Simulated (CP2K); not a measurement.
Set up this calculation in CP2K 2026.2, as the native input.

```
Task                                : single point
Functional                          : PBE
Potentials or basis                 : POTENTIAL_UZH Tl GTH-PBE0-q13, Br GTH-PBE0-q7; DZVP-MOLOPT-SR-GTH basis
Density cutoff                      : 6123 eV
k mesh                              : 7 × 7 × 7
Occupations                         : fermi-dirac, width 0.05 eV
Spin                                : no spin polarisation
SCF solver                          : diagonalisation with k points
Quickstep method                    : GPW
EPS_DEFAULT                         : 1.0E-9
EPS_SCF                             : 1.0E-6
MAX_SCF                             : 100
SCF_GUESS                           : ATOMIC
k points reduced by the point group : yes
Mesh centred on Gamma               : yes
CHOLESKY                            : OFF
EPS_EIGVAL                          : 1.0E-7
MIXING METHOD                       : BROYDEN_MIXING
MIXING ALPHA                        : 0.4
NBUFFER                             : 8
NGRIDS                              : 5
Basis sets                          : Tl DZVP-MOLOPT-SR-GTH-q13, Br DZVP-MOLOPT-SR-GTH-q7
Potentials                          : Tl GTH-PBE0-q13 of POTENTIAL_UZH, Br GTH-PBE0-q7 of POTENTIAL_UZH
ADDED_MOS                           : [10]
REL_CUTOFF (Ry)                     : 60 Ry
MIXING BETA (1/bohr)                : 1.5 1/bohr
CUTOFF of the grids                 : 450 Ry
```

The system is TlBr.

```
CELL_PARAMETERS angstrom
4.72636 0.00000 0.00000
2.36318 4.09315 0.00000
2.36318 1.36438 3.85906
ATOMIC_POSITIONS crystal
Tl 0.00000 0.00000 0.00000
Br 0.50000 0.50000 0.50000
```

The cell comes from a database or a generator and needn't be the stable form of this composition.

One way to write it, as run:

tlbr_scf.inp

```
&GLOBAL
  PROJECT tlbr_scf
  RUN_TYPE ENERGY_FORCE
  PRINT_LEVEL LOW
&END GLOBAL
&FORCE_EVAL
  METHOD QS
  STRESS_TENSOR ANALYTICAL
  &DFT
    BASIS_SET_FILE_NAME BASIS_MOLOPT
    POTENTIAL_FILE_NAME POTENTIAL_UZH
    &MGRID
      CUTOFF 450
      REL_CUTOFF 60
      NGRIDS 5
    &END MGRID
    &QS
      METHOD GPW
      EPS_DEFAULT 1.0E-9
    &END QS
    &KPOINTS
      SCHEME MONKHORST-PACK 7 7 7
      GAMMA_CENTERED T
      SYMMETRY T
      SYMMETRY_BACKEND SPGLIB
    &END KPOINTS
    &SCF
      SCF_GUESS ATOMIC
      EPS_SCF 1.0E-6
      MAX_SCF 100
      ADDED_MOS 10
      CHOLESKY OFF
      EPS_EIGVAL 1.0E-7
      &DIAGONALIZATION ON
        ALGORITHM STANDARD
      &END DIAGONALIZATION
      &MIXING ON
        METHOD BROYDEN_MIXING
        ALPHA 0.4
        BETA 1.5
        NBUFFER 8
      &END MIXING
      &SMEAR ON
        METHOD FERMI_DIRAC
        ELECTRONIC_TEMPERATURE 580.23
      &END SMEAR
    &END SCF
    &XC
      &XC_FUNCTIONAL
        &GGA_X_PBE
        &END GGA_X_PBE
        &GGA_C_PBE
        &END GGA_C_PBE
      &END XC_FUNCTIONAL
    &END XC
    &PRINT
      &KPOINTS ON
      &END KPOINTS
      &MULLIKEN ON
      &END MULLIKEN
      &MO ON
        ENERGIES T
        OCCUPATION_NUMBERS T
        &EACH
          QS_SCF 0
        &END EACH
        ADD_LAST NUMERIC
      &END MO
      &LOWDIN ON
      &END LOWDIN
      &HIRSHFELD ON
        SHAPE_FUNCTION DENSITY
      &END HIRSHFELD
    &END PRINT
  &END DFT
  &SUBSYS
    &CELL
      A 4.7263607880 0.0000000000 0.0000000000
      B 2.3631803940 4.0931485098 0.0000000000
      C 2.3631803940 1.3643828366 3.8590574236
      PERIODIC XYZ
    &END CELL
    &COORD
      SCALED
      Tl  0.0000000000 0.0000000000 0.0000000000
      Br  0.5000000000 0.5000000000 0.5000000000
    &END COORD
    &KIND Tl
      BASIS_SET DZVP-MOLOPT-SR-GTH-q13
      POTENTIAL GTH-PBE0-q13
    &END KIND
    &KIND Br
      BASIS_SET DZVP-MOLOPT-SR-GTH-q7
      POTENTIAL GTH-PBE0-q7
    &END KIND
    &PRINT
      &ATOMIC_COORDINATES ON
      &END ATOMIC_COORDINATES
      &CELL ON
      &END CELL
      &SYMMETRY ON
      &END SYMMETRY
    &END PRINT
  &END SUBSYS
  &PRINT
    &FORCES ON
    &END FORCES
    &STRESS_TENSOR ON
    &END STRESS_TENSOR
  &END PRINT
&END FORCE_EVAL
```

Potentials or basis: POTENTIAL_UZH Tl GTH-PBE0-q13, Br GTH-PBE0-q7; DZVP-MOLOPT-SR-GTH basis.

Run with:

```console
$ OMP_NUM_THREADS=1 cp2k.psmp -i tlbr_scf.inp -o tlbr_scf.out
```

It gave:

The pressure is 1.5 GPa. The band gap on the k mesh is 2.48 eV, direct. The mulliken charges are Tl +0.41; Br -0.41 e and the hirshfeld charges are Tl +0.24; Br -0.24 e.

Caveat: Mulliken charges move with the basis; spin-orbit coupling is left out, which as a rule narrows the gap of such compounds by several tenths of an eV; an odd mesh through Γ misses points on the zone boundary, where band edges often lie; the basis of atomic orbitals isn't converged, which shifts pressures, moduli and gaps.

Run time: 19 s on 1 thread of Arm Neoverse V1 (shared host), peak memory 0.33 GiB.
